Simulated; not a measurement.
## Property card for Sc$_{3}$AlC

Level of theory: DFT r2SCAN, scalar-relativistic, plane waves, PAW.

Settings: cutoff 500 eV, Γ-centred mesh 8×8×8 on the computed 5-atom cell, Gaussian smearing of 0.10 eV; no spin polarisation.

The structure is relaxed at this level of theory with its symmetry kept. Whether it is the stable form of this composition wasn't checked.

Symmetry: Pm-3m, No. 221, cubic system. Conventional cell: a = 4.502 Å, b = 4.502 Å, c = 4.502 Å, α = 90.00°, β = 90.00°, γ = 90.00°. Sc (site symmetry 4/mmm) has 2 C at 2.25 Å as nearest neighbours. Al (site symmetry m-3m) is surrounded by 12 Sc at 3.18 Å. C (site symmetry m-3m) is surrounded by 6 Sc at 2.25 Å.

```
Volume per atom                                   : 18.25 Å³
Generalised Kohn–Sham band gap                    : none (metal)
Density of states at the Fermi level              : 0.26 states/eV per cell
Löwdin character within 0.5 eV of the Fermi level : Sc 3d 79 %, Al 3p 14 %
Bulk modulus                                      : 106 GPa
Its pressure derivative                           : 3.9
```

Wall-clock times with 5 atoms in the input, where recorded: r2SCAN single point (5 runs), 23 s to 2.9 min each; r2SCAN cell relaxation, 95 s. They ran on one thread (processor not recorded). The times give a sense of scale, and aren't a controlled comparison. The program was a development build.
